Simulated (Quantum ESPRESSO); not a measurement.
# ZrS (Fm-3m) in Quantum ESPRESSO: notebook

The runs below take ZrS through phonons, with PBEsol, PBE, LDA.

Program: Quantum ESPRESSO 7.5. These are calculated values, not measurements. Logs are shortened: lines on timing, memory, paths and dates and some standing lists are left out, and cuts for length are marked.

### 1 The structure

The structure is cubic, space group Fm-3m (No. 225). Conventional cell: a = 5.250 Å, b = 5.250 Å, c = 5.250 Å, α = 90.00°, β = 90.00°, γ = 90.00°. Around Zr (site symmetry m-3m) lie 6 S at 2.62 Å. Around S (site symmetry m-3m) lie 6 Zr at 2.62 Å.

### 2 Phonons, PBEsol

File pw.in:

```
&CONTROL
  calculation = 'scf'
  prefix = 'pwscf'
  outdir = './tmp'
  pseudo_dir = './pseudo'
  tprnfor = .true.
  tstress = .true.
  disk_io = 'low'
/
&SYSTEM
  ibrav = 0
  nat = 2
  ntyp = 2
  ecutwfc = 66
  nbnd = 15
  occupations = 'smearing'
  smearing = 'mp'
  degauss = 0.01999163
/
&ELECTRONS
  conv_thr = 4d-10
  electron_maxstep = 120
  mixing_beta = 0.5
/
ATOMIC_SPECIES
Zr    91.2240 Zr.upf
S     32.0600 S.upf
CELL_PARAMETERS angstrom
   0.0000000000    2.6250000000    2.6250000000
   2.6250000000    0.0000000000    2.6250000000
   2.6250000000    2.6250000000    0.0000000000
ATOMIC_POSITIONS crystal
Zr     0.0000000000    0.0000000000    0.0000000000
S      0.5000000000    0.5000000000    0.5000000000
K_POINTS automatic
9 9 9 0 0 0
```

File relax.in:

```
&CONTROL
  calculation = 'vc-relax'
  prefix = 'pwscf'
  outdir = './tmp'
  pseudo_dir = './pseudo'
  tprnfor = .true.
  tstress = .true.
  disk_io = 'low'
  nstep = 40
  forc_conv_thr = 0.0001
  etot_conv_thr = 1d-06
/
&SYSTEM
  ibrav = 0
  nat = 2
  ntyp = 2
  ecutwfc = 66
  nbnd = 15
  occupations = 'smearing'
  smearing = 'mp'
  degauss = 0.01999163
/
&ELECTRONS
  conv_thr = 4d-10
  electron_maxstep = 120
  mixing_beta = 0.5
/
&IONS
  ion_dynamics = 'bfgs'
/
&CELL
  cell_dynamics = 'bfgs'
  press = 0
  press_conv_thr = 0.2
/
ATOMIC_SPECIES
Zr    91.2240 Zr.upf
S     32.0600 S.upf
CELL_PARAMETERS angstrom
   0.0000000000    2.6250000000    2.6250000000
   2.6250000000    0.0000000000    2.6250000000
   2.6250000000    2.6250000000    0.0000000000
ATOMIC_POSITIONS crystal
Zr     0.0000000000    0.0000000000    0.0000000000
S      0.5000000000    0.5000000000    0.5000000000
K_POINTS automatic
9 9 9 0 0 0
```

File scf2.in:

```
&CONTROL
  calculation = 'scf'
  prefix = 'pwscf'
  outdir = './tmp'
  pseudo_dir = './pseudo'
  tprnfor = .true.
  tstress = .true.
  disk_io = 'low'
/
&SYSTEM
  ibrav = 0
  nat = 2
  ntyp = 2
  ecutwfc = 66
  nbnd = 15
  occupations = 'smearing'
  smearing = 'mp'
  degauss = 0.01999163
/
&ELECTRONS
  conv_thr = 1d-13
  electron_maxstep = 120
  mixing_beta = 0.5
  startingpot = 'file'
  startingwfc = 'file'
/
ATOMIC_SPECIES
Zr    91.2240 Zr.upf
S     32.0600 S.upf
CELL_PARAMETERS angstrom
   0.0000000000    2.5833352047    2.5833352047
   2.5833352047    0.0000000000    2.5833352047
   2.5833352047    2.5833352047    0.0000000000
ATOMIC_POSITIONS crystal
Zr     0.0000000000    0.0000000000    0.0000000000
S      0.5000000000    0.5000000000    0.5000000000
K_POINTS automatic
9 9 9 0 0 0
```

File ph.in:

```
phonons of ZrS
&INPUTPH
  prefix = 'pwscf'
  outdir = './tmp'
  tr2_ph = 1d-16
  fildyn = 'dyn'
  niter_ph = 60
  alpha_mix(1) = 0.4
/
0.0000000000 0.0000000000 0.0000000000
```

File dynmat.in:

```
&INPUT
  fildyn = 'dyn'
  asr = 'crystal'
  filout = 'dynmat.disp'
  fileig = 'dynmat.eig'
/
```

Potentials or basis: PseudoDojo 0.4.1 SR PBEsol standard.

Run with:

```bash
OMP_NUM_THREADS=1 pw.x -in pw.in > pw.out
OMP_NUM_THREADS=1 pw.x -in relax.in > relax.out
OMP_NUM_THREADS=1 pw.x -in scf2.in > scf2.out
OMP_NUM_THREADS=1 ph.x -in ph.in > ph.out
OMP_NUM_THREADS=1 dynmat.x -in dynmat.in > dynmat.out
```

pw.out:

```text
This program is part of the open-source Quantum ESPRESSO suite
     for quantum simulation of materials; please cite
[... 9 lines left out ...]
     --------------------
     sticks:   dense  smooth     PW     G-vecs:    dense   smooth      PW
     Sum         889     889    265                17573    17573    2891

     Using Slab Decomposition

     bravais-lattice index     =            0
     lattice parameter (alat)  =       7.0153  a.u.
     unit-cell volume          =     244.1263 (a.u.)^3
     number of atoms/cell      =            2
     number of atomic types    =            2
     number of electrons       =        18.00
     number of Kohn-Sham states=           15
     kinetic-energy cutoff     =      66.0000  Ry
     charge density cutoff     =     264.0000  Ry
     scf convergence threshold =      4.0E-10
     mixing beta               =       0.5000
     number of iterations used =            8  plain     mixing
     Exchange-correlation= PBESOL
                           (   1   4  10   8   0   0   0)

     celldm(1)=   7.015250  celldm(2)=   0.000000  celldm(3)=   0.000000
     celldm(4)=   0.000000  celldm(5)=   0.000000  celldm(6)=   0.000000

     crystal axes: (cart. coord. in units of alat)
               a(1) = (   0.000000   0.707107   0.707107 )
               a(2) = (   0.707107   0.000000   0.707107 )
               a(3) = (   0.707107   0.707107   0.000000 )

     reciprocal axes: (cart. coord. in units 2 pi/alat)
               b(1) = ( -0.707107  0.707107  0.707107 )
               b(2) = (  0.707107 -0.707107  0.707107 )
               b(3) = (  0.707107  0.707107 -0.707107 )

     PseudoPot. # 1 for Zr read from file:
     Zr.upf
     Pseudo is Norm-conserving + core correction, Zval = 12.0
     Generated using ONCVPSP code by D. R. Hamann
     Using radial grid of 1604 points,  6 beta functions with:
                l(1) =   0
                l(2) =   0
                l(3) =   1
                l(4) =   1
                l(5) =   2
                l(6) =   2

     PseudoPot. # 2 for S  read from file:
     S.upf
     Pseudo is Norm-conserving + core correction, Zval =  6.0
     Generated using ONCVPSP code by D. R. Hamann
     Using radial grid of 1146 points,  6 beta functions with:
                l(1) =   0
                l(2) =   0
                l(3) =   1
                l(4) =   1
                l(5) =   2
                l(6) =   2

     atomic species   valence    mass     pseudopotential
     Zr               12.00    91.22400     Zr( 1.00)
     S                 6.00    32.06000     S ( 1.00)

     48 Sym. Ops., with inversion, found

   Cartesian axes

     site n.     atom                  positions (alat units)
         1        Zr     tau(   1) = (   0.0000000   0.0000000   0.0000000  )
         2        S      tau(   2) = (   0.7071068   0.7071068   0.7071068  )

     number of k points=    35  Methfessel-Paxton smearing, width (Ry)=  0.0200
                       cart. coord. in units 2pi/alat
        k(    1) = (   0.0000000   0.0000000   0.0000000), wk =   0.0027435
        k(    2) = (   0.0785674   0.0785674  -0.0785674), wk =   0.0219479
        k(    3) = (   0.1571348   0.1571348  -0.1571348), wk =   0.0219479
        k(    4) = (   0.2357023   0.2357023  -0.2357023), wk =   0.0219479
        k(    5) = (   0.3142697   0.3142697  -0.3142697), wk =   0.0219479
        k(    6) = (   0.1571348   0.0000000  -0.0000000), wk =   0.0164609
[... 27 lines left out ...]
        k(   34) = (  -0.0000000  -0.4714045   0.6285394), wk =   0.0658436
        k(   35) = (  -0.0785674  -0.3928371   0.7071068), wk =   0.0658436

     Dense  grid:    17573 G-vectors     FFT dimensions: (  40,  40,  40)

     Initial potential from superposition of free atoms

     starting charge      17.9978, renormalised to      18.0000
     Starting wfcs are   14 randomized atomic wfcs +    1 random wfcs

     Self-consistent Calculation

     iteration #  1     ecut=    66.00 Ry     beta= 0.50
     Davidson diagonalization with overlap
     ethr =  1.00E-02,  avg # of iterations =  4.3

     Threshold (ethr) on eigenvalues was too large:
     Diagonalizing with lowered threshold

     Davidson diagonalization with overlap
     ethr =  1.56E-04,  avg # of iterations =  4.6

     total energy              =    -123.43951107 Ry
     estimated scf accuracy    <       0.03512004 Ry

     iteration #  2     ecut=    66.00 Ry     beta= 0.50
     Davidson diagonalization with overlap
     ethr =  1.95E-04,  avg # of iterations =  2.2

     total energy              =    -123.44898118 Ry
     estimated scf accuracy    <       0.00509998 Ry

     iteration #  3     ecut=    66.00 Ry     beta= 0.50
     Davidson diagonalization with overlap
     ethr =  2.83E-05,  avg # of iterations =  2.0

     total energy              =    -123.44977622 Ry
     estimated scf accuracy    <       0.00041295 Ry
[... 19 lines left out ...]
     total energy              =    -123.44979563 Ry
     estimated scf accuracy    <       0.00000026 Ry

     iteration #  7     ecut=    66.00 Ry     beta= 0.50
     Davidson diagonalization with overlap
     ethr =  1.44E-09,  avg # of iterations =  1.8

     total energy              =    -123.44979565 Ry
     estimated scf accuracy    <       0.00000002 Ry

     iteration #  8     ecut=    66.00 Ry     beta= 0.50
     Davidson diagonalization with overlap
     ethr =  1.15E-10,  avg # of iterations =  2.9

     End of self-consistent calculation

          k = 0.0000 0.0000 0.0000 (  2229 PWs)   bands (ev):

   -35.3550 -13.3420 -13.3420 -13.3420  -1.2596  11.0591  11.0591  11.0591
    13.1974  13.1974  13.1974  13.8659  13.8659  16.3471  21.7405

          k = 0.0786 0.0786-0.0786 (  2193 PWs)   bands (ev):

   -35.3519 -13.3844 -13.3456 -13.3456  -1.1043  10.1990  10.5048  10.5048
    13.4582  13.4582  13.4993  14.6411  14.6411  17.0408  22.2304

          k = 0.1571 0.1571-0.1571 (  2208 PWs)   bands (ev):

   -35.3442 -13.4896 -13.3547 -13.3547  -0.6877   8.7269   9.6452   9.6452
    13.9363  14.0935  14.0935  16.2549  16.2549  18.3959  22.6459

          k = 0.2357 0.2357-0.2357 (  2205 PWs)   bands (ev):

   -35.3354 -13.6055 -13.3651 -13.3651  -0.1569   7.4274   8.9896   8.9896
    14.6131  15.0109  15.0109  18.0682  18.0682  18.5487  22.4635
[... 143 lines left out ...]
   -35.3215 -13.5937 -13.4662 -13.4509  -0.2719   8.2207   9.3471   9.4106
    12.2938  15.6552  16.4928  16.9134  17.5667  18.6330  22.2335

          k =-0.0000-0.4714 0.6285 (  2203 PWs)   bands (ev):

   -35.3208 -13.5689 -13.5126 -13.4442  -0.1519   8.4447   8.5027   9.1553
    13.2065  15.9014  16.3999  16.8609  17.0469  20.0421  22.1054

          k =-0.0786-0.3928 0.7071 (  2215 PWs)   bands (ev):

   -35.3212 -13.5578 -13.5145 -13.4522  -0.0907   8.1706   8.7533   8.7701
    14.1336  15.0682  16.3273  16.8940  17.1879  21.3558  22.1158

     the Fermi energy is    14.4992 ev

!    total energy              =    -123.44979565 Ry
     estimated scf accuracy    <          3.9E-11 Ry
     smearing contrib. (-TS)   =      -0.00018948 Ry
     internal energy E=F+TS    =    -123.44960618 Ry

     The total energy is F=E-TS. E is the sum of the following terms:
     one-electron contribution =     -13.64760644 Ry
     hartree contribution      =      15.58461033 Ry
     xc contribution           =     -26.38544532 Ry
     ewald contribution        =     -99.00116474 Ry

     convergence has been achieved in   8 iterations

     Forces acting on atoms (cartesian axes, Ry/au):

     atom    1 type  1   force =    -0.00000000   -0.00000000    0.00000000
     atom    2 type  2   force =     0.00000000    0.00000000   -0.00000000

     Total force =     0.000000     Total SCF correction =     0.000000

     Computing stress (Cartesian axis) and pressure

          total   stress  (Ry/bohr**3)                   (kbar)     P=      -63.96
  -0.00043482   0.00000000   0.00000000          -63.96        0.00        0.00
   0.00000000  -0.00043482   0.00000000            0.00      -63.96        0.00
   0.00000000   0.00000000  -0.00043482            0.00        0.00      -63.96

=------------------------------------------------------------------------------=
   JOB DONE.
=------------------------------------------------------------------------------=
```

scf2.out:

```text
This program is part of the open-source Quantum ESPRESSO suite
     for quantum simulation of materials; please cite
[... 9 lines left out ...]
     --------------------
     sticks:   dense  smooth     PW     G-vecs:    dense   smooth      PW
     Sum         859     859    253                16865    16865    2741
[... 339 lines left out ...]
  -0.00000082  -0.00000000  -0.00000000           -0.12       -0.00       -0.00
  -0.00000000  -0.00000082  -0.00000000           -0.00       -0.12       -0.00
  -0.00000000  -0.00000000  -0.00000082           -0.00       -0.00       -0.12

=------------------------------------------------------------------------------=
   JOB DONE.
=------------------------------------------------------------------------------=
```

It took 4.6 min on 1 thread of Arm Neoverse V2, shared host; peak memory 0.06 GiB.

What came out:

```
Free energy                            : -1679.6553 eV
Relaxed volume                         : 17.24 Å³/atom
Relaxed cell                           : a = 3.653 Å, b = 3.653 Å, c = 3.653 Å, α = 60.00°, β = 60.00°, γ = 60.00°
Space group after relaxing (to 0.05 Å) : Fm-3m (No. 225)
Pressure after relaxing                : 0.0 GPa
Band gap on the k mesh                 : none (metal or under the smearing width)
Highest phonon frequency at Γ          : 258 cm⁻¹
```

Step by step:
```csv
step,energy change (eV),largest force (eV/Å),pressure (GPa),volume (Å³)
1,0.0000,0.0000,-6.40,36.18
2,-0.0317,0.0000,-2.18,35.01
3,-0.0353,0.0000,0.19,34.44
4,-0.0354,0.0000,-0.01,34.48
5,-0.0354,0.0000,0.00,34.48
```

Final structure:
```
CELL_PARAMETERS angstrom
0.00000 2.58334 2.58334
2.58334 0.00000 2.58334
2.58334 2.58334 0.00000
ATOMIC_POSITIONS crystal
Zr 0.00000 0.00000 0.00000
S 0.50000 0.50000 0.50000
```

Phonon frequencies in cm⁻¹ (negative: imaginary):
```tsv
q point	frequencies
(0.000, 0.000, 0.000)	-8 -8 -8 258 258 258
```

Optical modes at Γ, degenerate ones joined:
| cm⁻¹ | components | symmetry | active in |
| --- | --- | --- | --- |
| 258 | 3 | T1u | IR |

[end of part 1 of 2]
